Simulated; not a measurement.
**WS2: substituted relatives**

Aim: put other elements on the sites of WS2 (W → Mo), relax each crystal within the symmetry of the start, and see how size, gap and stability follow.

Method: DFT PBEsol, scalar-relativistic, plane waves, PAW.

3 further runs of the same task are left out: 3 set aside as unsound or not needed.

**Measured values to compare with.**

“Pressure coefficients for direct optical transitions in MoS2, MoSe2, WS2, and WSe2 crystals and semiconductor to metal transitions”, 2016, pmc:4877596 quotes, for a bulk crystal of MoS2: lattice constant c 12.32 Å.

The results are compared with them further down.

## (1) The system as given

The structure is hexagonal, space group P6_3/mmc (No. 194). The conventional cell has a = 3.146 Å, b = 3.146 Å, c = 12.705 Å, α = 90.00°, β = 90.00°, γ = 120.00°. W (site symmetry -6m2) has 6 S at 2.40 Å as nearest neighbours. Around S (site symmetry 3m) lie 3 W at 2.40 Å.

Structure file:

```cif
data_structure
_symmetry_space_group_name_H-M 'P 1'
_symmetry_Int_Tables_number 1
_cell_length_a 3.1461
_cell_length_b 3.1461
_cell_length_c 12.7046
_cell_angle_alpha 90.000
_cell_angle_beta 90.000
_cell_angle_gamma 120.000
_cell_volume 108.90
loop_
_atom_site_label
_atom_site_type_symbol
_atom_site_fract_x
_atom_site_fract_y
_atom_site_fract_z
_atom_site_occupancy
W1 W 0.33333 0.66667 0.25000 1
W2 W 0.66667 0.33333 0.75000 1
S1 S 0.33333 0.66667 0.62660 1
S2 S 0.66667 0.33333 0.12660 1
S3 S 0.33333 0.66667 0.87340 1
S4 S 0.66667 0.33333 0.37340 1
```

It goes back to an entry of the Materials Project.

It is the result of an earlier relaxation at this level (volume 18.15 Å³/atom; gap on the mesh: 1.10 eV).

## (2) W → Mo: the starting cell

The start of MoS2: fractional positions of relaxed WS2, cell scaled by 0.986, a guess from tabulated radii. Atoms that may carry a moment start with parallel spins.

## (3) Probe: one point at the start (MoS2)

Contents of input.yaml:

```yaml
crystal:
  lattice:
    - [3.1009580076, 0.0, 0.0]
    - [-1.5504790038, 2.6855084107, 0.0]
    - [0.0, 0.0, 12.5223765531]
  atoms:
    - { symbol: Mo, position: [0.3333333333, 0.6666666667, 0.25], spin: 1.0 }
    - { symbol: Mo, position: [0.6666666667, 0.3333333333, 0.75], spin: 1.0 }
    - { symbol: S, position: [0.3333333333, 0.6666666667, 0.6266014909] }
    - { symbol: S, position: [0.6666666667, 0.3333333333, 0.1266014909] }
    - { symbol: S, position: [0.3333333333, 0.6666666667, 0.8733985091] }
    - { symbol: S, position: [0.6666666667, 0.3333333333, 0.3733985091] }
basis:
  ecutwfc: 420
kpoints:
  mp_grid: { grid: [6, 6, 2] }
hamiltonian:
  xc: pbesol
scf:
  occupations: { method: gaussian, width: 0.1 }
  lower_state_search: "off"
output:
  forces: true
  stress: true
  eigenvalues: true
  populations: true
magnetization:
  spin_polarized: true
```

Started as:

```bash
> dft run input.yaml --threads 1 --pin off --max-ram 2560MiB --backend cpu --events-out ev --progress --plain --runs-dir out
```

What it wrote:

```text
[... 46 lines left out ...]
SCF 1 converged in 14 iterations: F = -13340.276429 eV  dr2 = 3.02e-11
SCF converged after 14 iterations
Magnetization: 0.0000 μB (26.0000 up, 26.0000 down)
Absolute magnetization: 0.0000 μB (∫|ρ↑−ρ↓|, with the PAW one-centre terms)
Spin contamination: 0.0000 ħ² per cell (⟨S²⟩ above its minimum at these occupations)
Per-site moments (μB) at R_I (Å): [(-4.2980283141976576e-7, 0.9755505701657025), (-4.2980283144571064e-7, 0.9755505701657027), (6.766633490891942e-7, 0.9755505701657027), (6.766633491226619e-7, 0.9755505701657027), (6.766633491327625e-7, 0.975550570165703), (6.766633491447797e-7, 0.9755505701657025)]
Free energy (F): -13340.276429 eV
Harris-Foulkes:  -13340.276429 eV  (|F-HF|=2.55e-11)
Internal energy: -13340.276429 eV  (E = F + TS)
E sigma→0 (E₀):  -13340.276429 eV
Fermi energy:    11.620059 eV
--- Per-component energies (eV) ---
  E_band       = -298.798425
  E_kinetic    = 1319.787326
  E_local      = -4134.498442  (includes V_loc(G=0)·N_el)
  E_nonlocal   = 403.365304
  E_hartree    = 1617.627010
  E_xc         = -754.022329
  E_vxc        = -812.664998  (∫ρ·V_xc dr)
  E_paw        = -8624.289652  (= ΣΔE_a)
  E_vpaw       = -310.041379  (= ΣTr[D̂ρ^β])
  E_aug_tail   = 0.000059  (compensation charges beyond the density's cutoff)
  E_ewald      = -3168.912102
  E_core_change = 0.666396  (= ΣΔE_core)
  E_smearing   = -0.000000  (= −TS)
  E_closure    = 0.000000  (closes the sum)
  Σ components = -13340.276429   (vs F -13340.276429, Δ=0.00e0)
--- Forces (eV/Å), atoms counted from 1 ---
  atom   1  Mo    -0.00000000    -0.00000000     0.00000000
  atom   2  Mo     0.00000000     0.00000000     0.00000000
  atom   3  S      0.00000000     0.00000000    -0.57166782
  atom   4  S      0.00000000    -0.00000000    -0.57166782
  atom   5  S     -0.00000000     0.00000000     0.57166782
  atom   6  S     -0.00000000    -0.00000000     0.57166782
  max |Σ_I F_I| component: 4.63e-18 eV/Å
--- Stress (GPa, compression-positive) ---
        5.747583       0.000000       0.000000
        0.000000       5.747583       0.000000
        0.000000       0.000000       5.503705
  P = ⅓ Tr σ = 5.6663 GPa (56.663 kbar)
--- Band table (eV; the first three rows and the last of 28) ---
  k-point 0 ↑: bands = ["-50.1190", "-50.1190", "-24.3692", "-24.3691", "-24.0491", "-24.0491", "-24.0490", "-24.0490", "-4.0158", "-3.8099", "-2.6536", "-2.2970", "4.1065", "4.9729", "7.6493", "7.8256", "7.8256", "7.8332", "7.8332", "9.0314", "9.0314", "9.0613", "9.0613", "9.7599", "9.9030", "11.1272", "13.5264", "13.5264", "13.5441", "13.5441", "13.7836", "13.7836", "13.9127"]
  k-point 1 ↑: bands = ["-50.1190", "-50.1190", "-24.3692", "-24.3692", "-24.0491", "-24.0491", "-24.0491", "-24.0491", "-3.9239", "-3.9239", "-2.4663", "-2.4663", "4.4842", "4.4842", "7.8294", "7.8294", "7.8294", "7.8294", "8.4705", "8.4705", "9.0463", "9.0463", "9.0463", "9.0463", "10.8076", "10.8076", "13.5317", "13.5317", "13.5317", "13.5317", "13.8514", "13.8514", "13.8514"]
  k-point 2 ↑: bands = ["-50.1055", "-50.1055", "-24.3433", "-24.3432", "-24.1773", "-24.1773", "-24.0779", "-24.0779", "-3.5652", "-3.3642", "-2.4546", "-2.1418", "4.5689", "5.3960", "6.9278", "7.0077", "7.0624", "7.7377", "8.2819", "8.3043", "8.4192", "8.4595", "9.1429", "9.8942", "9.9996", "10.4271", "12.8030", "13.2491", "13.3184", "13.3677", "13.4901", "13.5165", "14.1363"]
  k-point 13 ↓: bands = ["-50.0579", "-50.0579", "-24.4257", "-24.4257", "-24.3666", "-24.3666", "-24.2516", "-24.2516", "-1.4550", "-1.4550", "-1.4269", "-1.4269", "4.7002", "4.7002", "5.6170", "5.6170", "6.1771", "6.1771", "6.7542", "6.7542", "7.6073", "7.6073", "8.2785", "8.2785", "10.5054", "10.5054", "12.4356", "12.4356", "13.5433", "13.5433", "14.3764", "14.3764", "15.8218"]
--- Löwdin populations: 6 sites ---
  site symbol       q [e]    m [muB]
     0     Mo     13.7413    -0.0000
     1     Mo     13.7413    -0.0000
     2      S      6.0227     0.0000
     3      S      6.0227     0.0000
     4      S      6.0227     0.0000
     5      S      6.0227     0.0000
  spilling = 0.008203 (of n_electrons = 52.000000)
```

It took 7.1 s on 1 thread of AMD EPYC 7R43 (Zen 3), shared host; peak memory 0.47 GiB.

Per atom:

| atom | Löwdin electrons |
| --- | --- |
| Mo1 | 13.74 |
| Mo2 | 13.74 |
| S3 | 6.02 |
| S4 | 6.02 |
| S5 | 6.02 |
| S6 | 6.02 |

The Löwdin counts miss 0.43 of the 52 electrons, which the atomic orbitals do not span, so they are no charges.

Read-out: pressure 5.7 GPa, largest force 0.57 eV/Å, gap on this mesh 1.00 eV. The gap decides the next run's mesh: 12×12×4 points and a smearing of 0.02 eV.

(Part 1 of 2 ends here.)
